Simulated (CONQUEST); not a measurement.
The system is GaAs.

```
CELL_PARAMETERS angstrom
3.99777 0.00000 0.00000
0.00000 3.99777 0.00000
0.00000 0.00000 5.65370
ATOMIC_POSITIONS crystal
As 0.00000 0.50000 0.25000
As 0.50000 0.00000 0.75000
Ga 0.00000 0.00000 0.00000
Ga 0.50000 0.50000 0.50000
```

Base run:

```yaml
Program: CONQUEST 1.3
Functional: PBE
Potentials_or_basis: PseudoDojo NC PBE, DZP, grid cutoff 120 Ha
k_mesh: 7 × 7 × 5
Occupations: fermi-dirac, width 0.05 eV
Spin: no spin polarisation
```

Its results: band gap on the k mesh 0.55 eV; pressure 3.9 GPa.

**Question.** After a change of settings the same cell gave: band gap on the k mesh 0.49 eV; pressure 4.1 GPa. Which change was it?
A. potentials or basis from PseudoDojo NC PBE, DZP, grid cutoff 120 Ha to PseudoDojo NC PBE, DZ, grid cutoff 120 Ha
B. potentials or basis from PseudoDojo NC PBE, DZP, grid cutoff 120 Ha to PseudoDojo NC PBE, SZ, grid cutoff 120 Ha
C. potentials or basis from PseudoDojo NC PBE, DZP, grid cutoff 120 Ha to PseudoDojo NC PBE, SZP, grid cutoff 120 Ha
D. potentials or basis from PseudoDojo NC PBE, DZP, grid cutoff 120 Ha to PseudoDojo NC PBE, SZP, grid cutoff 120 Ha; k mesh from 7 × 7 × 5 to 6 × 6 × 4

**Answer.** A.

Caveats: the box holds several primitive cells, so bands are folded and the points are those of the box's own zone; the basis of atomic orbitals isn't converged, which shifts pressures, moduli and gaps; the run breaks the cell's symmetry a little (some runs); the atomic basis is small (some runs).

Timing: 7 timed runs behind this (PBE single point) took 22 s to 2.1 min of wall time each (median 63 s), on one thread of various AMD EPYC and Intel Xeon processors. Launch command: `Conquest`. The hosts were shared with other jobs.
